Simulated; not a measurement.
## NbPd3: single point with PBEsol

Crystal: NbPd3.

```
Pd Nb
1.0
    -1.93500    1.93500    3.98000
     1.93500   -1.93500    3.98000
     1.93500    1.93500   -3.98000
Pd Nb
3 1
Direct
  0.50000 0.50000 0.00000
  0.25000 0.75000 0.50000
  0.75000 0.25000 0.50000
  0.00000 0.00000 0.00000
```

| Quantity | Value |
| --- | --- |
| Program | unnamed code |
| Task | single point |
| Functional | PBEsol |
| Potentials or basis | built-in PAW |
| Cutoff | 420 eV (not typed: the program's choice for these potentials) |
| k mesh | 10 × 10 × 10 |
| Occupations | fermi-dirac, width 0.05 eV |
| Spin | no spin polarisation |

The pressure is 1.0 GPa. The band gap on the k mesh is none (metal or under the smearing width).

Stress tensor (GPa, compression positive):
```
1.14 0.00 0.00
0.00 1.14 0.00
0.00 0.00 0.83
```

Levels at points of the mesh, in eV from the Fermi level:
```
              k point  band 29  band 30  band 31  band 32  band 33  band 34  band 35  band 36  band 37  band 38
   (0.00, 0.00, 0.00)    -2.32    -2.12    -1.50    -0.36     0.63     1.12     1.35     1.35     2.48     2.99
  (0.00, 0.00, -0.50)    -2.64    -2.11    -1.79    -1.14     0.39     0.58     0.86     1.26     1.65     1.69
  (0.00, -0.50, 0.00)    -2.52    -2.29    -2.20    -1.21    -1.14    -0.51    -0.13     0.99     1.71     2.23
(-0.50, -0.50, -0.50)    -1.49    -1.49    -1.37    -1.09    -0.36     1.59     1.93     2.12     2.12     2.87
```

Wall time 6.8 s on 2 threads of Arm Neoverse V1 (shared host), peak memory 0.47 GiB.

Caveat: the PAW data sets come from PBE, with cores solved anew for the run's functional, which leaves a small shift of forces and pressure.
